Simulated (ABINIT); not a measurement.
Crystal: TePd.

```xyz
4
Lattice="4.1521 0.0000 0.0000 -2.0760 3.5958 0.0000 0.0000 0.0000 5.6719" Properties=species:S:1:pos:R:3 pbc="T T T"
Te    2.0761    1.1986    4.2539
Te    0.0000    2.3972    1.4180
Pd    0.0000    0.0000    2.8359
Pd    0.0000    0.0000    0.0000
```

Program: ABINIT 10.8.3 (patched build). Alike in all runs: no spin polarisation; cell as given; smearing fermi-dirac 0.05 eV.

Question: Order these runs on this cell by their pressure, lowest first.
A. level LDA; potentials or basis JTH PAW LDA v2.0; k mesh 3 × 3 × 2; cutoff (eV) 626; fine-grid cutoff 1224.51 eV; mesh quality coarse
B. level PBEsol; potentials or basis JTH PAW PBE v2.0; k mesh 4 × 4 × 3; cutoff (eV) 599; fine-grid cutoff 1197.3 eV; mesh quality coarse
C. level revPBE; potentials or basis JTH PAW PBE v2.0; k mesh 7 × 7 × 5; cutoff (eV) 599; fine-grid cutoff 1197.3 eV; mesh quality not flagged

Answer: A (-2.0 GPa), B (0.4 GPa), C (7.4 GPa).

Caveats: some runs use coarse meshes; the PAW data sets were made with another functional, which shifts forces and pressure a little (some runs).

Runs at the PBE level aren't shown here.

Wall time of the runs with 4 atoms in the input: LDA single point, 37 s; PBEsol single point, 69 s; revPBE band structure, 7 min. They ran on one thread of Arm Neoverse V1. Launch command: `abinit run.abi > log 2>&1`. Each time covers all that its run computed. The hosts were shared with other jobs.
